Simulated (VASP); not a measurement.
Set up this calculation in VASP 6.6.1, as the native input.

| Quantity | Value |
| --- | --- |
| Task | single point |
| Functional | PBE |
| Potentials or basis | VASP PAW PBE potentials, release 64 (Al, Ga_d, N) |
| Cutoff | 520 eV |
| k mesh | 8 × 8 × 6 |
| Occupations | gaussian, width 0.02 eV |
| Spin | no spin polarisation |
| Dipole correction | no |
| Further INCAR settings | ALGO = Fast; EDIFF = 1e-07; NBANDS = 21 |

The structure of AlGaN2 lies in POSCAR:

```
AlGaN2
1.0
    3.1049080083      0.0000000000      0.0000000000
    0.0000000000      3.1049080083      0.0000000000
    0.0000000000      0.0000000000      4.5549044468
Al Ga N
1 1 2
Direct
    0.5000000000      0.5000000000      0.5000000000
    0.0000000000      0.0000000000      0.0000000000
    0.5000000000      0.0000000000      0.7388829219
    0.0000000000      0.5000000000      0.2611170781
```

The cell comes from a database or a generator and needn't be the stable form of this composition.

The cell isn't the ideal one: biaxial strain in the a-b plane, c and atoms relaxed: -2.0 %.

The input as run:

INCAR

```
SYSTEM = AlGaN2
ALGO = Fast ; EDIFF = 1E-7
ENCUT = 520 ; GGA = PE
ISIF = 2 ; ISMEAR = 0
LASPH = .True. ; LCHARG = .False.
LREAL = .False. ; LWAVE = .False.
NBANDS = 21 ; NELM = 100
PREC = Accurate ; SIGMA = 0.02
```

KPOINTS

```
k-points
0
Gamma
  8 8 6
  0 0 0
```

Potentials or basis: VASP PAW PBE potentials, release 64 (Al, Ga_d, N).

Command:

```bash
$ cat potpaw_PBE.64/Al/POTCAR potpaw_PBE.64/Ga_d/POTCAR potpaw_PBE.64/N/POTCAR > POTCAR
$ mpirun -np 1 vasp_std > vasp.out
```

Results of the run:

```yaml
Pressure: 3.7 GPa
Largest_force: 0.022 eV/Å
Band_gap_on_the_k_mesh: 2.73 eV, direct
```

Run time: 31 s on 1 thread of Intel(R) Xeon(R) Platinum 8559C (Emerald Rapids), with other jobs on the host, peak memory 0.18 GiB.
